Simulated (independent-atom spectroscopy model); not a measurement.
# Rb₃H₅Pt: X-ray fluorescence

Material: Rb₃H₅Pt, density 4.257 g/cm³ (from a DFT-relaxed cell). Simulated primary fluorescence of a thick homogeneous sample (Sherman equation, xraylib cascade cross sections); no secondary enhancement or detector response. Only a fixed set of main lines is modelled (Kα, Kβ; from Sc Lℓ, Lη, Lα, Lβ1-4,6,15, Lγ1-3; from Gd Mα and Mβ, which are rough), and Siegbahn partners within 80 eV are merged at their weighted mean. Lines under 1 keV or 0.3 % are left out.

Conditions: 15 keV photons, incidence 60°, take-off 40° from the surface.

```csv
energy (keV),assignment,relative intensity,depth (μm)
2.050,"Pt Mα1,2",1.1,0.66
2.127,Pt Mβ,0.51,0.63
8.266,Pt Lℓ,4.4,7.9
9.362,Pt Lα2,11.2,9.8
9.443,Pt Lα1,100.0,10
9.975,Pt Lη,1.9,11
10.840,Pt Lβ6,1.7,12
10.854,Pt Lβ4,6.4,12
11.071,Pt Lβ1,79.7,13
11.235,Pt Lβ3,7.9,13
11.248,"Pt Lβ2,15",26.5,13
12.942,Pt Lγ1,13.8,11
13.273,Pt Lγ2,1.5,12
13.361,Pt Lγ3,1.7,10
```

The depth is the 1/e sampling depth of each line in this geometry.

No peak is listed for Rb, H: its lines are not excited, lie outside the range or fall under the cut.
